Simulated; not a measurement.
Write the native input for the program that does the following.

```yaml
Task: band structure
Functional: PBE0
Potentials_or_basis: built-in PAW
Cutoff: "420 eV (not typed: the program's choice for these potentials)"
k_mesh: 4 × 4 × 4
Occupations: fermi-dirac, width 0.05 eV
Spin: no spin polarisation
Path: "[[\"G\", \"X\", \"M\", \"G\", \"R\", \"X\"], [\"M\", \"R\"]]"
Points_for_each_segment_of_the_path: 4
```

The system is HfPbO3.

```
CELL_PARAMETERS angstrom
4.15548 0.00000 0.00000
0.00000 4.15548 0.00000
0.00000 0.00000 4.15548
ATOMIC_POSITIONS crystal
Pb 0.00000 0.00000 0.00000
Hf 0.50000 0.50000 0.50000
O 0.50000 0.50000 0.00000
O 0.50000 0.00000 0.50000
O 0.00000 0.50000 0.50000
```

The cell comes from a database or a generator and needn't be the stable form of this composition.

The input as run:

input

```
crystal:
  lattice:
    - [4.155481, 0.0, 0.0]
    - [0.0, 4.155481, 0.0]
    - [0.0, 0.0, 4.155481]
  atoms:
    - { symbol: Pb, position: [0.0, 0.0, 0.0] }
    - { symbol: Hf, position: [0.5, 0.5, 0.5] }
    - { symbol: O, position: [0.5, 0.5, 0.0] }
    - { symbol: O, position: [0.5, 0.0, 0.5] }
    - { symbol: O, position: [0.0, 0.5, 0.5] }
hamiltonian:
  xc: pbe0
  pseudopotentials: { kind: paw }
kpoints:
  mp_grid: { grid: [4, 4, 4] }
  band_path:
    path:
      - [[0.0, 0.0, 0.0], [0.0, 0.5, 0.0], [0.5, 0.5, 0.0], [0.0, 0.0, 0.0], [0.5, 0.5, 0.5], [0.0, 0.5, 0.0]]
      - [[0.5, 0.5, 0.0], [0.5, 0.5, 0.5]]
    npoints: 4
scf:
  occupations: { method: fermi_dirac, width: 0.05 }
  n_extra_bands: 12
output:
  forces: true
  stress: true
  eigenvalues: true
  fatbands: false
  write_density: true
  write_potential: true
  elf: true
  volumetric_format: npy
```

Results of the run:

* Pressure: -2.9 GPa
* Band gap on the k mesh: 4.17 eV, direct
* Band gap along the path: 4.17 eV, direct

Caveat: the pressure holds a Pulay correction of +0.4 GPa for the finite cutoff; spin-orbit coupling is left out, which as a rule narrows the gap of such compounds by several tenths of an eV; the PAW data sets come from PBE, with cores solved anew for the run's functional, which leaves a small shift of forces and pressure; the thresholds are loose for stress.

It took 38 s on 1 × NVIDIA H100 80GB HBM3 with 2 threads of AMD EPYC 7R13 Processor (Zen 3), with other jobs on the host, peak memory 2.2 GiB.
